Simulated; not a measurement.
## Straining MnPd

Level of theory: DFT PBE, scalar-relativistic, plane waves, PAW. Run with 420 eV cutoff, 14×14×14 k-mesh, Gaussian smearing of 0.10 eV, collinear spin.

Starting point, cell and atoms relaxed:

```xyz
2
Lattice="3.1236 0.0000 0.0000 0.0000 3.1236 0.0000 0.0000 0.0000 3.1236" Properties=species:S:1:pos:R:3 pbc="T T T"
Mn    0.0000    0.0000    0.0000
Pd    1.5618    1.5618    1.5618
```

Deformation: biaxial strain in the a-b plane, with the length and tilt of c and the atoms relaxed, all within the symmetry that the strain leaves. Energies are extrapolated to zero smearing. Stress is positive in compression, on the Cartesian axes of the cell above. The crystal is soft along this strain: near the reference the energy changes by no more than the mesh and smearing resolve.

| strain (%) | ΔE (meV/atom) | a (Å) | b (Å) | c (Å) | σxx (GPa) | σyy (GPa) | σzz (GPa) | moment (μB/cell) |
| --- | --- | --- | --- | --- | --- | --- | --- | --- |
| -3.0 | -1.8 | 3.030 | 3.030 | 3.310 | 0.13 | 0.13 | 0.05 | 4.46 |
| -2.0 | -1.1 | 3.061 | 3.061 | 3.258 | -0.58 | -0.58 | -0.03 | 4.46 |
| -1.0 | 0.2 | 3.092 | 3.092 | 3.191 | -0.37 | -0.37 | 0.02 | 4.47 |
| +0.0 | 0.0 | 3.124 | 3.124 | 3.124 | -0.02 | -0.02 | -0.02 | 4.50 |
| +1.0 | 1.1 | 3.155 | 3.155 | 3.070 | -0.57 | -0.57 | 0.00 | 4.48 |
| +2.0 | 1.6 | 3.186 | 3.186 | 3.005 | -0.31 | -0.31 | 0.02 | 4.45 |

1 further run of this set didn't finish or converge.

Wall-clock times with 2 atoms in the input, where recorded: PBE single point, 18 s; PBE cell relaxation (5 runs), 2.1 to 2.7 min each. They ran on one thread (processor not recorded). The times give a sense of scale, and aren't a controlled comparison. The program was a development build.
